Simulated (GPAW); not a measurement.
The system is TiTeSe.

```
Te Se Ti
1.0
     3.68513    0.00000    0.00000
    -1.84256    3.19141    0.00000
     0.00000    0.00000    6.63475
Te Se Ti
1 1 1
Cartesian
  1.8426 1.0638 1.6698
  0.0000 2.1276 5.1062
  0.0000 0.0000 6.4935
```

The cell comes from a database or a generator and needn't be the stable form of this composition.

* Program: GPAW 26.7.0
* Task: relaxation of cell and atoms
* Functional: PBEsol
* Dispersion: D3
* Potentials or basis: PAW data sets generated in the run's folder for this functional
* Cutoff: 600 eV
* Basis: pw
* k mesh: 7 × 7 × 4
* Occupations: fermi-dirac, width 0.05 eV
* Spin: no spin polarisation

At the start: pressure -3.6 GPa; volume 26.01 Å³/atom.

Question: How do energy, volume and symmetry change on relaxing?

Answer: Over 14 steps the energy falls by 39.9 meV/atom and the volume is 22.32 Å³/atom (-14.2 %); space group P3m1 (No. 156, to 0.05 Å).

The path:
| step | energy change (eV) | largest force (eV/Å) | pressure (GPa) | volume (Å³) |
| --- | --- | --- | --- | --- |
| 1 | 0.0000 | 0.0745 | -3.57 | 78.03 |
| 2 | -0.0131 | 0.0844 | -3.06 | 77.39 |
| 3 | -0.0486 | 0.5254 | 0.17 | 73.59 |
| 4 | -0.0540 | 0.5030 | 0.23 | 73.24 |
| 5 | -0.0901 | 0.0936 | -0.16 | 69.66 |
| 6 | -0.0911 | 0.0570 | -0.16 | 69.21 |
| 7 | -0.0937 | 0.0422 | -0.16 | 68.52 |
| 8 | -0.0996 | 0.1280 | -0.13 | 67.35 |
| 9 | -0.1072 | 0.2344 | -0.11 | 66.52 |
| 10 | -0.1151 | 0.2229 | -0.20 | 66.65 |
| 11 | -0.1191 | 0.1511 | -0.17 | 67.13 |
| 12 | -0.1197 | 0.1031 | -0.05 | 67.12 |
| 13 | -0.1199 | 0.0366 | 0.03 | 67.03 |
| 14 | -0.1198 | 0.0101 | 0.02 | 66.96 |

Final structure:
```cif
data_structure
_symmetry_space_group_name_H-M 'P 1'
_symmetry_Int_Tables_number 1
_cell_length_a 3.5606
_cell_length_b 3.5606
_cell_length_c 6.0984
_cell_angle_alpha 90.000
_cell_angle_beta 90.000
_cell_angle_gamma 120.000
_cell_volume 66.96
loop_
_atom_site_label
_atom_site_type_symbol
_atom_site_fract_x
_atom_site_fract_y
_atom_site_fract_z
_atom_site_occupancy
Te1 Te 0.66667 0.33333 0.27865 1
Se1 Se 0.33333 0.66667 0.74221 1
Ti1 Ti 0.00000 0.00000 0.97913 1
```

Caveat: the real-space grid changes only in steps as the cell moves.

Run time: the PBEsol+D3 cell relaxation behind this (3 atoms in its input) needed 8.3 min on one thread of Arm Neoverse V1. The host was shared, so the time is rough.
